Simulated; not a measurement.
Runs of the program on PtSe2 (Sudovikovite). Symmetry: P-3m1, No. 164, trigonal system. Conventional cell: a = 3.724 Å, b = 3.724 Å, c = 5.062 Å, α = 90.00°, β = 90.00°, γ = 120.00°. Around Pt (site symmetry -3m) lie 6 Se at 2.49 Å. Around Se (site symmetry 3m) lie 3 Pt at 2.49 Å.

```tsv
task	level	potentials or basis	spin	U	cell	k mesh	cutoff (eV)	smearing	start of the occupations	double counting	hubbard projectors	sphere radius (all atoms)	scf mixing algorithm	basis error allowed	other keys	gap on the mesh (eV)	pressure (GPa)	moment (μB)	largest force (eV/Å)
projected density of states	PBEsol+D3(BJ)+U	all-electron LAPW, inner shells corrected to Dirac's equation	off	Pt d U = 5 eV	as given	8 × 8 × 5	342	fermi-dirac 0.05 eV	auto	fll	ortho-atomic	-	-	0.0005 eV/atom	-	-	-0.9	-	0.48
atomic charges	RPBE+D4	all-electron LAPW, relativistic spinors	non-collinear, ferromagnetic start, SOC	-	as given	6 × 6 × 4	317	fermi-dirac 0.05 eV	-	-	-	-	-	0.001 eV/atom	-	none	1.9	0.00	0.71
phonons	PBEsol+D3(BJ)+ATM+U	all-electron LAPW, scalar-relativistic	off	Pt d U = 7 eV	as given	8 × 8 × 5	485	fermi-dirac 0.01 eV	auto	fll	ortho-atomic	1.123 Å	-	0.0005 eV/atom	hamiltonian.pseudopotentials.lapw.muffin_tin_radii = 1.123	none	-	-	0.55
relaxation of the atoms	PBEsol+D4+U	all-electron LAPW, inner shells corrected to Dirac's equation	off	Pt d U = 5 eV	atoms relaxed from: atoms moved at random, drawn with an rms of 0.02 Å	6 × 6 × 4	-	gaussian 0.1 eV	auto	fll	ortho-atomic	-	-	0.002 eV/atom	-	-	-2.4	-	-
single point	PBEsol+U	all-electron LAPW, scalar-relativistic	off	Pt d U = 3 eV	as given	-	808	methfessel-paxton 0.05 eV	auto	fll	atomic	0.873 Å	-	0.002 eV/atom	hamiltonian.pseudopotentials.lapw.muffin_tin_radii = 0.873	none	1.4	-	0.28
projected density of states	LDA+U	all-electron LAPW, scalar-relativistic	off	Pt d U = 7 eV	as given	8 × 8 × 5	293	fermi-dirac 0.05 eV	auto	fll	ortho-atomic	-	-	0.002 eV/atom	-	-	0.2	-	(a)
single point	revPBE+D3(BJ)+ATM	all-electron LAPW, inner shells corrected to Dirac's equation	off	-	cell squeezed	-	340	gaussian 0.05 eV	-	-	-	-	broyden	0.001 eV/atom	scf.mixing.algorithm = broyden; scf.mixing.beta = 0.7; …	none	16.1	-	1.91
atomic charges	PBEsol+U	all-electron LAPW, relativistic spinors	SOC, no magnetisation	Pt d U = 8 eV	volume scaled by 0.88	-	326	methfessel-paxton 0.01 eV	auto	amf	atomic	-	-	0.002 eV/atom	-	none	(b)	-	2.42
single point	r2SCAN+D4+U	all-electron LAPW, scalar-relativistic	off	Pt d U = 1 eV	as given	-	317	gaussian 0.1 eV	auto	fll	ortho-atomic	-	-	0.001 eV/atom	-	none	3.7	-	0.40
optical spectrum	revPBE+D3(BJ)+ATM+U	all-electron LAPW, scalar-relativistic	off	Pt d U = 6 eV	as given	-	317	cold 0.01 eV	auto	amf	atomic	-	-	0.001 eV/atom	-	none	-	-	-
band structure	rPW86-PBE+D4	all-electron LAPW, point nuclei	non-collinear, random start, SOC	-	as given	6 × 6 × 4	317	fermi-dirac 0.05 eV	-	-	-	-	-	0.001 eV/atom	-	-	10.3	0.00	1.16
optical spectrum	BLYP+D4	all-electron LAPW, relativistic spinors	SOC, no magnetisation	-	volume scaled by 0.92	6 × 6 × 4	314	fermi-dirac 0.01 eV	-	-	-	-	-	0.002 eV/atom	-	none	-	-	-
```

Problem. Estimate the missing entries.

Solution. (a) 0.39; (b) 27.3.

Caveats: U is the effective U less J, on atomic orbitals that reach past the spheres (some runs); pairwise dispersion overbinds metals, which lowers pressure and volume (some runs); U without spin polarisation on a metal has little footing (some runs); the k mesh is thin for a metal, which can move the energy by tens of meV per atom (some runs); spin-orbit coupling is left out, which moves the levels of the heavy elements (some runs); the starting moments weren't kept (some runs); local fields are left out (some runs).

A k mesh can miss the band edges, and rows without SOC leave out spin-orbit coupling on Pt, Se.

A gap of «none» marks a metal or a gap under the smearing width.

The runs don't all hold the same shells in valence.

Runs at the PBE level aren't shown here.

Timing: 12 timed runs behind this took 23 s to 17 min of wall time each (median 1.9 min), on 2 threads of various Arm Neoverse and Intel Xeon processors. Among them: r2SCAN+D4+U single point, 23 s; PBEsol+U single point, 86 s; PBEsol+D4+U relaxation, 2.9 min; rPW86-PBE+D4 band structure with spin-orbit coupling, 12 min. Launch command: `dft run input.yaml --threads 2 --pin off --max-ram 6144MiB --backend cpu --events-out ev --progress --plain --runs-dir out`. Each time covers all that its run computed. The hosts were shared with other jobs. The program was a development build.
